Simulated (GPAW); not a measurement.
# Sn (Fd-3m) in GPAW: equation of state with r2SCAN

Aim: the equation of state of Sn with r2SCAN.

Program: GPAW 26.7.0. These are calculated values, not measurements. Logs are shortened: lines on timing, memory, paths and dates and some standing lists are left out, and cuts for length are marked. The log counts tension as positive stress, the text compression.

## (1) The crystal as given

The structure is cubic, space group Fd-3m (No. 227). The conventional cell has a = 6.467 Å, b = 6.467 Å, c = 6.467 Å, α = 90.00°, β = 90.00°, γ = 90.00°. Around Sn (site symmetry -43m) lie 4 Sn at 2.80 Å.

This isn't the form of Sn at room conditions, which is tetragonal (white tin).

## (2) Equation of state, r2SCAN

run.py

```python
from ase import Atoms
from ase.eos import EquationOfState
from ase.io import Trajectory
from ase.units import GPa
from gpaw import GPAW, PW

atoms = Atoms(['Sn', 'Sn'],
              cell=[[0.0, 3.2333428, 3.2333428],
                    [3.2333428, 0.0, 3.2333428],
                    [3.2333428, 3.2333428, 0.0]],
              scaled_positions=[[0.75, 0.75, 0.75],
                                [0.5, 0.5, 0.5]],
              pbc=True)

traj = Trajectory('eos.traj', 'w')
volumes, energies = [], []
for x in [0.94, 0.96, 0.98, 1.0, 1.02, 1.04, 1.06]:
    a = atoms.copy()
    a.set_cell(atoms.cell * x**(1 / 3), scale_atoms=True)
    calc = GPAW(mode=PW(600),
                xc='MGGA_X_R2SCAN+MGGA_C_R2SCAN',
                kpts={'size': (7, 7, 7), 'gamma': True},
                occupations={'name': 'fermi-dirac', 'width': 0.05},
                nbands=24,
                convergence={'density': 1e-05, 'energy': 1e-05},
                maxiter=150,
                txt=f'eos-{x:.2f}.txt')
    a.calc = calc
    energies.append(a.get_potential_energy(force_consistent=True))
    volumes.append(a.get_volume())
    p = -a.get_stress()[:3].mean() / GPa
    calc.write(f'eos-{x:.2f}.gpw')
    traj.write(a)
    print(f'{x:.2f} {volumes[-1]:10.4f} A^3 {energies[-1]:14.6f} eV {p:9.3f} GPa', flush=True)

v0, e0, B = EquationOfState(volumes, energies, eos='birchmurnaghan').fit()
print(f'V0 = {v0:.4f} A^3, E0 = {e0:.6f} eV, B0 = {B / GPa:.2f} GPa')
```

Potentials or basis: GPAW PAW data sets (gpaw-data 1.2.1), pw.

Launch:

```console
OMP_NUM_THREADS=1 python run.py
```

Output:

```text
__  _  _
 | _ |_)|_||  |
 |__||  | ||/\| - 26.7.0

Input parameters:
  mode=PW(ecut=600.0),
  convergence={'density': 1e-05, 'energy': 1e-05},
  kpts=MonkhorstPack(size=(7, 7, 7), gamma=True),
  maxiter=150,
  nbands=24,
  occupations=Occupations(name='fermi-dirac', width=0.05),
  xc=XC(name='MGGA_X_R2SCAN+MGGA_C_R2SCAN')

Diagonalizing LCAO Hamiltonian
Converting LCAO to pw mode

            Sn

       Sn

Atoms  # Å, Bohr magnetons
|   | symbol |        x |        y |        z |    initial magnetic moments |
|---|--------|----------|----------|----------|-----------------------------|
| 0 |     Sn | 4.751007 | 4.751007 | 4.751007 | ( 0.0000,  0.0000,  0.0000) |
| 1 |     Sn | 3.167338 | 3.167338 | 3.167338 | ( 0.0000,  0.0000,  0.0000) |

Unit cell  # Å
| periodic |        x |        y |        z |  lengths |    angles |
|----------|----------|----------|----------|----------|-----------|
|      yes | 0.000000 | 3.167338 | 3.167338 | 4.479292 | 60.000000 |
|      yes | 3.167338 | 0.000000 | 3.167338 | 4.479292 | 60.000000 |
|      yes | 3.167338 | 3.167338 | 0.000000 | 4.479292 | 60.000000 |

Number of symmetries: 24
Symmetry operations  # r_c * U_cc + t_c -> r_c
|    | kind |            matrix            |
|----|------|------------------------------|
|  0 |  E   |  1, 0, 0,  0, 1, 0,  0, 0, 1 |
|  1 |  σ   |  1, 0, 0,  0, 0, 1,  0, 1, 0 |
|  2 |  σ   |  1, 0,-1,  0, 1,-1,  0, 0,-1 |
|  3 |  C3  |  1, 0,-1,  0, 0,-1,  0, 1,-1 |
|  4 |  C3  |  1,-1, 0,  0,-1, 1,  0,-1, 0 |
|  5 |  σ   |  1,-1, 0,  0,-1, 0,  0,-1, 1 |
|  6 |  σ   |  0, 1, 0,  1, 0, 0,  0, 0, 1 |
|  7 |  C3  |  0, 1, 0,  0, 0, 1,  1, 0, 0 |
|  8 |  C2  |  0, 1,-1,  1, 0,-1,  0, 0,-1 |
|  9 |  S4  |  0, 1,-1,  0, 0,-1,  1, 0,-1 |
| 10 |  C3  |  0, 0, 1,  1, 0, 0,  0, 1, 0 |
| 11 |  σ   |  0, 0, 1,  0, 1, 0,  1, 0, 0 |
| 12 |  S4  |  0, 0,-1,  1, 0,-1,  0, 1,-1 |
| 13 |  C3  |  0, 0,-1,  0, 1,-1,  1, 0,-1 |
| 14 |  S4  |  0,-1, 1,  1,-1, 0,  0,-1, 0 |
| 15 |  C2  |  0,-1, 1,  0,-1, 0,  1,-1, 0 |
| 16 |  C3  |  0,-1, 0,  1,-1, 0,  0,-1, 1 |
| 17 |  S4  |  0,-1, 0,  0,-1, 1,  1,-1, 0 |
| 18 |  S4  | -1, 1, 0, -1, 0, 1, -1, 0, 0 |
| 19 |  C3  | -1, 1, 0, -1, 0, 0, -1, 0, 1 |
| 20 |  C3  | -1, 0, 1, -1, 1, 0, -1, 0, 0 |
| 21 |  S4  | -1, 0, 1, -1, 0, 0, -1, 1, 0 |
| 22 |  σ   | -1, 0, 0, -1, 1, 0, -1, 0, 1 |
| 23 |  C2  | -1, 0, 0, -1, 0, 1, -1, 1, 0 |

BZ-sampling:
  Number of BZ points: 343
  Number of IBZ points: 20

  Monkhorst-Pack size: [7, 7, 7]
  Monkhorst-Pack shift: [0, 0, 0]

K-points  # in reciprocal-cell coordinates
|     |                                coordinates |     weight |
|-----|--------------------------------------------|------------|
|   0 | (  0.00000000,   0.00000000,   0.00000000) | 0.00291545 |
|   1 | (  0.14285714,   0.14285714,   0.00000000) | 0.01749271 |
|   2 | (  0.14285714,   0.14285714,   0.14285714) | 0.02332362 |
|   3 | (  0.28571429,   0.14285714,   0.14285714) | 0.03498542 |
|   4 | (  0.28571429,   0.28571429,   0.00000000) | 0.01749271 |
|   5 | (  0.28571429,   0.28571429,   0.14285714) | 0.06997085 |
|   6 | (  0.28571429,   0.28571429,   0.28571429) | 0.02332362 |
|   7 | (  0.42857143,  -0.28571429,  -0.28571429) | 0.03498542 |
|   8 | (  0.42857143,   0.28571429,  -0.42857143) | 0.13994169 |
|   9 | (  0.42857143,   0.28571429,  -0.28571429) | 0.06997085 |
| ... |                                            |            |
|  19 | (  0.42857143,   0.42857143,   0.42857143) | 0.02332362 |

Plane wave coefficients: 2137
Cutoff: 600.0 eV

Spin-components: 1 (collinear spins)
Bands:           24
Projectors:      12
Spin-degeneracy: 2
Datatype:        complex128

Parallelization:
  kpt:    1
  domain: 1
  band:   1

Density:
  Valence electrons: 28.0
  Components: 1
  Grid points: [27 27 27]
  Charge: 0.0  # |e|

Potential:
  Grid points: [27 27 27]

species:
  Sn:
    name:    Tin
    Z:       50.0
    valence: 14
    core:    36
    charge:  0.0  # [|e|]
    compensation charges:
      type: gauss
      rc: 0.38  # [Å]
      lmax: 2
    cutoffs:
      filter: 2.23  # [Å]
      core: 2.35  # [Å]
    projectors
    | kind |    occ | energy [eV] | rcut [Å] |
    |------|--------|-------------|----------|
    |   5s |  2.000 |     -10.538 |    1.201 |
    |   5p |  2.000 |      -3.696 |    1.270 |
    |   4d | 10.000 |     -25.845 |    1.185 |
    |    s |        |      16.674 |    1.201 |
    |    p |        |      23.515 |    1.270 |
    |    d |        |       1.367 |    1.185 |

    Using partial waves for Sn as LCAO basis

Reference energy: -336021.386614  # eV

eigensolver:
  PPCG
  Converge bands: occupied
  niter=2

density mixing:
  MSR1-Mixer
  Pratt-step length: 0.05
  Maximum mixing coefficient: 0.75
  Old densities: 10
  SVD Regularization: 0.005
  Good broyden scale: 1.0
  Trust region scale: 1.0
  Backstep threshold: 4.0
  History deletion threshold: 6.0
  Fourier metric: weight=20.0, sigma=0.015

occupation numbers:
  Fermi-Dirac:
    width: 0.0500  # eV

poisson solver:
  ecut: 4800.0  # eV

xc functional:
  name: MGGA_X_R2SCAN+MGGA_C_R2SCAN with 2 nearest neighbor stencil

convergence criteria:
- Maximum integral of absolute [dens]ity change: 1e-05 electrons / valence electron
- Maximum [total energy] change in last 3 cyles: 1e-05 eV / valence electron
- Maximum integral of absolute [eigenst]ate change: 4e-08 eV^2 / valence electron
maximum number of iterations: 150

SCF iterations
|iter     | |      energy | eigst |  dens |
|---------|-|-------------|-------|-------|
|iter:   1| |  -39.925281 | +0.06 |       |
|iter:   2| |  -37.313107 | -1.10 | -1.45 |
|iter:   3| |  -37.394506 | -1.79 | -1.45 |
|iter:   4| |  -37.365669 | -2.80 | -1.86 |
|iter:   5| |  -37.386841 | -3.04 | -1.87 |
|iter:   6| |  -37.386313 | -4.12 | -2.36 |
|iter:   7| |  -37.386412 | -5.15 | -3.17 |
|iter:   8| |  -37.386415c| -6.35 | -3.87 |
|iter:   9| |  -37.386415c| -8.03c| -4.97 |
|iter:  10| |  -37.386415c| -8.49c| -5.63c|

Converged in 10 steps
Energy contributions relative to reference atoms: (reference = -336021.386614)

Energy contributions:
  Kinetic:          24.199515
  Coulomb:         -21.275615
  Zero:             -0.151344
  External:          0.000000
  Xc:              -40.158736
  Entropy:          -0.000467
  Spinorbit:         0.000000
  ----------------------------
  Free energy:     -37.386648
  Extrapolated:    -37.386415

dipole moment: (4.591892, 4.591892, 4.591892)  # |e|*Ang

Fermi level: 5.782
Eigenvalues  # (at kpt = [0.000, 0.000, 0.000])
| band index |      eig [eV] | occ [0-2] |
|------------|---------------|-----------|
|          0 |       -16.935 |     2.000 |
|        ... |               |           |
|          6 |       -16.464 |     2.000 |
|          7 |       -16.464 |     2.000 |
|          8 |       -16.434 |     2.000 |
|          9 |       -16.434 |     2.000 |
|         10 |        -5.994 |     2.000 |
|         11 |         5.653 |     1.858 |
[... 8 lines left out ...]
|         20 |        14.077 |     0.000 |
|         21 |        14.523 |     0.000 |
|        ... |               |           |
|         23 |        14.523 |     0.000 |

Gap: 0.221 eV
Transition (v -> c):
  (s=0, k=0, n=13, [0.00, 0.00, 0.00]) -> (s=0, k=0, n=14, [0.00, 0.00, 0.00])
No difference between direct/indirect transitions

Stress tensor  # eV/Ang^3
|         x |         y |         z |
|-----------|-----------|-----------|
| -0.035775 |  0.000000 |  0.000000 |
|  0.000000 | -0.035775 |  0.000000 |
|  0.000000 |  0.000000 | -0.035775 |

# Writing to eos-0.94.gpw (mode='')
```

eos-0.96.txt:

```text
SCF iterations
|iter     | |      energy | eigst |  dens |
|---------|-|-------------|-------|-------|
|iter:   1| |  -39.985811 | +0.05 |       |
|iter:   2| |  -37.355125 | -1.10 | -1.45 |
|iter:   3| |  -37.434027 | -1.77 | -1.45 |
|iter:   4| |  -37.407287 | -2.86 | -1.85 |
|iter:   5| |  -37.429333 | -3.07 | -1.86 |
[... 33 lines left out ...]
|         11 |         5.427 |     1.591 |
|         12 |         5.427 |     1.591 |
[... 9 lines left out ...]
|         22 |        14.286 |     0.000 |
|         23 |        14.286 |     0.000 |

No gap
No difference between direct/indirect transitions

Stress tensor  # eV/Ang^3
|         x |         y |         z |
|-----------|-----------|-----------|
| -0.027318 |  0.000000 | -0.000000 |
|  0.000000 | -0.027318 | -0.000000 |
| -0.000000 | -0.000000 | -0.027318 |

# Writing to eos-0.96.gpw (mode='')
```

Run time: 7.4 min. Hardware: 1 thread of Arm Neoverse V2, shared host; peak memory 0.9 GiB.

Results:

- Equilibrium volume: 35.30 Å³/atom (rough: see the caveat)
- Bulk modulus: 44 GPa (rough)

Energy against volume, from the lowest point:
```
volume (Å³/atom)  energy (meV/atom)
          31.775              57.69
          32.451              36.33
          33.127              20.33
          33.803               9.25
          34.479               2.63
          35.155               0.00
          35.831               0.94
```

Caveat: the PAW data sets were made with another functional, which shifts forces and pressure a little.
